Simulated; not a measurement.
Runs of the program on EuZn2P2. The structure is trigonal, space group P-3m1 (No. 164). The conventional cell has a = 4.064 Å, b = 4.064 Å, c = 6.911 Å, α = 90.00°, β = 90.00°, γ = 120.00°. Eu (site symmetry -3m) has 6 P at 3.00 Å as nearest neighbours. Around Zn (site symmetry 3m) lie 4 P at 2.44 to 2.51 Å. P (site symmetry 3m) has 4 Zn at 2.44 to 2.51 Å as nearest neighbours. The cell is a database's computed one.

```tsv
task	level	spin	cell	k mesh	cutoff (eV)	smearing	points for each segment of the path	gap on the mesh (eV)	pressure (GPa)	moment (μB)	relaxed volume (Å³/atom)	largest force (eV/Å)
band structure	RPBE	collinear, ferromagnetic start	as given	8 × 8 × 4	420	fermi-dirac 0.05 eV	14	none	3.0	7.00	-	0.24
band structure	r2SCAN	non-collinear, ferromagnetic start, SOC	as given	6 × 6 × 3	500	fermi-dirac 0.05 eV	14	none	-0.5	6.97	-	0.03
relaxation of cell and atoms	revPBE+D3(BJ)	collinear, ferromagnetic start	relaxed	8 × 8 × 4	420	fermi-dirac 0.05 eV	-	-	0.0	7.00	18.54	-
single point	PBE	collinear, ferromagnetic start	as given	8 × 8 × 4	420	gaussian 0.015 eV	-	none	(b)	7.00	-	0.21
relaxation of cell and atoms	revPBE+D4	collinear, ferromagnetic start	relaxed	8 × 8 × 4	420	fermi-dirac 0.05 eV	-	-	0.0	7.00	18.98	0.01
band structure	BLYP	collinear, ferromagnetic start	as given	8 × 8 × 4	420	fermi-dirac 0.05 eV	14	none	5.2	6.99	-	0.28
relaxation of cell and atoms	BLYP+D4	collinear, ferromagnetic start	relaxed	8 × 8 × 4	420	fermi-dirac 0.05 eV	-	none	0.0	(a)	19.64	-
relaxation of cell and atoms	BLYP	collinear, ferromagnetic start	relaxed	8 × 8 × 4	420	fermi-dirac 0.05 eV	-	-	0.0	6.97	21.32	-
```

Alike in all rows: potentials or basis built-in PAW.

**Question.** Fill in the values left out.

**Answer.** (a) 6.98; (b) 0.5.

Caveats: a cell with one magnetic atom can't hold antiferromagnetic order, which such compounds often take; without U or exact exchange the f levels are misplaced, which can close gaps and shift moments and volumes; spin-orbit coupling is left out, which moves the levels of the heavy elements (some runs); the PAW data sets come from PBE, with cores solved anew for the run's functional, which leaves a small shift of forces and pressure (some runs); the plane-wave basis is chosen anew once the cell has moved, so the energies of steps on either side of that aren't comparable (some runs); the magnetic or orbital state may not be the lowest (some runs); pairwise dispersion overbinds metals, which lowers pressure and volume (some runs).

A k mesh can miss the band edges, and rows without SOC leave out spin-orbit coupling on Eu.

A gap of «none» marks a metal or a gap under the smearing width.

Timing: 8 timed runs behind this (inputs of 5 atoms) took 26 s to 7.2 min of wall time each (median 90 s), on 2 threads of Intel Xeon at 2.5 GHz (Skylake/Cascade Lake). Of these: PBE single point, 26 s; RPBE band structure, 59 s; revPBE+D4 cell relaxation, 79 s; BLYP cell relaxation, 1.7 min; revPBE+D3(BJ) cell relaxation, 2.1 min; r2SCAN band structure with spin-orbit coupling, 7.2 min. Launch command: `dft run input.yaml --threads 2 --pin off --max-ram 5632MiB --backend cpu --events-out ev --progress --plain --runs-dir out`. Each time covers all that its run computed. The hosts were shared with other jobs. The program was a development build.
